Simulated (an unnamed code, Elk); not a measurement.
**Density of states of Bi**

```cif
data_structure
_symmetry_space_group_name_H-M 'R-3m:H'
_symmetry_Int_Tables_number 166
_cell_length_a 4.5460
_cell_length_b 4.5460
_cell_length_c 11.8620
_cell_angle_alpha 90.000
_cell_angle_beta 90.000
_cell_angle_gamma 120.000
_cell_volume 212.30
loop_
_atom_site_label
_atom_site_type_symbol
_atom_site_symmetry_multiplicity
_atom_site_Wyckoff_symbol
_atom_site_fract_x
_atom_site_fract_y
_atom_site_fract_z
_atom_site_occupancy
Bi1 Bi 6 c 0.00000 0.00000 0.23389 1
```

The runs use the primitive cell with vectors (2.273, 1.312, 3.954), (-2.273, 1.312, 3.954), (0.000, -2.625, 3.954) Å, to which the k mesh refers.

The structure is an experimental refinement, used without relaxation.

Spin–orbit coupling is left out, though it moves levels of the heavy atoms by tenths of an eV or more.

All numbers below come from DFT, PBE, all-electron APW+lo, Dirac cores, scalar-relativistic bands (Elk 11.2.3 with local patches).

Numerical set-up: a Γ-centred 8×8×8 k mesh, Fermi–Dirac smearing of 0.0544 eV, R·Kmax = 8 on the mean sphere radius, lmax = 10, no spin polarisation; the unnamed code's LAPW agrees with Elk's plain run of this crystal in finding no gap (where the two part, Elk's levels and gaps are left out).

States per eV and cell, averaged over 0.6 eV, from -12.5 to 6.4 eV, with energies (bin centres) from the Fermi level; empty bins are left out. The partial columns, the largest 5 alone, are parts inside the muffin-tin spheres by angular momentum, or the part between the spheres (interstitial), summed over atoms of an element.

```
E (eV)  total  interstitial  Bi p  Bi s  Bi d  Bi f
 -12.3   0.64          0.19  0.01  0.44  0.00  0.00
 -11.7   1.21          0.33  0.02  0.85  0.01  0.00
 -11.1   1.30          0.33  0.03  0.94  0.01  0.00
 -10.5   0.33          0.08  0.01  0.24  0.00  0.00
 -10.0   1.51          0.34  0.04  1.13  0.01  0.00
  -9.4   1.00          0.20  0.02  0.77  0.01  0.00
  -8.8   0.43          0.08  0.01  0.34  0.00  0.00
  -8.2   0.20          0.03  0.00  0.17  0.00  0.00
  -7.6   0.04          0.01  0.00  0.04  0.00  0.00
  -4.8   0.08          0.05  0.03  0.00  0.00  0.00
  -4.2   0.71          0.40  0.29  0.01  0.00  0.00
  -3.6   0.99          0.55  0.42  0.01  0.01  0.00
  -3.0   1.55          0.82  0.69  0.03  0.02  0.00
  -2.4   1.82          0.92  0.83  0.04  0.02  0.01
  -1.9   1.80          0.87  0.85  0.05  0.03  0.01
  -1.3   1.98          0.91  0.96  0.07  0.03  0.01
  -0.7   1.36          0.62  0.63  0.07  0.03  0.00
  -0.1   0.10          0.04  0.04  0.01  0.00  0.00
   0.5   0.32          0.15  0.13  0.03  0.01  0.00
   1.0   1.67          0.79  0.72  0.11  0.05  0.01
   1.6   1.39          0.65  0.62  0.06  0.05  0.01
   2.2   1.52          0.72  0.68  0.05  0.07  0.01
   2.8   1.50          0.70  0.68  0.03  0.07  0.01
   3.3   1.29          0.57  0.62  0.02  0.06  0.01
   3.9   1.25          0.56  0.60  0.02  0.06  0.01
   4.5   1.19          0.62  0.47  0.02  0.07  0.02
   5.1   1.69          1.05  0.47  0.02  0.13  0.03
   5.7   1.48          0.91  0.42  0.01  0.12  0.03
   6.2   0.87          0.59  0.17  0.01  0.09  0.02
```

Which of the resolved shells contributes most within 0.3 eV of the Fermi level?

Bi p, with 39 % of all states there; Bi s follows with 9 %.

Wall time of the runs with 2 atoms in the input: unnamed code, 51 s on one thread (processor not recorded). Some hosts were shared with other jobs. The unnamed code was a development build.
